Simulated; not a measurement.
SbAs:

```
Sb As
1.0
     2.01275    1.16206    3.61233
    -2.01275    1.16206    3.61233
     0.00000   -2.32412    3.61233
Sb As
1 1
Direct
  0.50000 0.50000 0.50000
  0.00000 0.00000 0.00000
```

Measurements of this composition are mostly on another form, of space group No. 160.

Base run:

| Item | Value |
| --- | --- |
| Program | unnamed code |
| Functional | LDA |
| Potentials or basis | all-electron LAPW, scalar-relativistic |
| Cutoff | 205 eV |
| Density cutoff | 820 eV |
| Basis error allowed | 0.001 eV/atom |
| k mesh | 8 × 8 × 8 |
| Occupations | tetrahedron |
| Spin | no spin polarisation |

Its results: band gap on the k mesh none (metal or under the smearing width); pressure -5.2 GPa.

Question: The run is repeated on the same cell with these changes: functional from LDA to PBEsol; occupations from tetrahedron to gaussian, width 0.1 eV. What comes out?

Answer: Band gap on the k mesh none (metal or under the smearing width); pressure -4.2 GPa.

Not every run made on this cell is shown here.

Wall-clock times with 2 atoms in the input: PBEsol single point, 16 s; LDA single point, 18 s. They ran on one thread of Arm Neoverse V1. The times give a sense of scale, and aren't a controlled comparison. The hosts were shared, and the program was a development build.
